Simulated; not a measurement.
A plane-wave DFT run (scalar-relativistic PAW potentials unless the input names others): input and command.

```yaml
crystal:
  lattice:
    - [0.0, 2.77, 2.77]
    - [2.77, 0.0, 2.77]
    - [2.77, 2.77, 0.0]
  Atoms:
    - { symbol: Be, position: [0.0, 0.0, 0.0] }
    - { symbol: Te, position: [0.7773563981, 0.7773563981, 0.7773563981] }
basis:
  ecutwfc: 420
kpoints:
  mp_grid: { grid: [8, 8, 8] }
hamiltonian:
  xc: lda
scf:
  occupations: { method: gaussian, width: 0.05 }
  max_iter: 60
output:
  forces: true
  eigenvalues: true
  stress: true
```

```bash
dft run input.yaml --threads 1 --pin off --max-ram 1228MiB --backend cpu --events-out ev --progress --plain --runs-dir out
```

Q: What will the program do with this input?

A: The program refuses it, because of a misspelt key (the key crystal.atoms typed as Atoms). With the key spelt rightly it is accepted.

Abridged log:
```
Error: YAML parse error: error: line 6 column 3: unknown field `Atoms`, expected one of checkpoint, saddle_side, structure_sha256, lattice, periodic, space_group, setting, atoms, reduce_to_primitive, conventional_axes, supercell, defects, symmetry, host
 --> <input>:6:3
  |
4 |     - [2.77, 0.0, 2.77]
5 |     - [2.77, 2.77, 0.0]
6 |   Atoms:
  |   ^ unknown field `Atoms`, expected one of checkpoint, saddle_side, structure_sha256, lattice, periodic, space_group, setting, atoms, reduce_to_primitive, conventional_axes, supercell, defects, symmetry, host
7 |     - { symbol: Be, position: [0.0, 0.0, 0.0] }
8 |     - { symbol: Te, position: [0.7773563981, 0.7773563981, 0.777356…
  |
```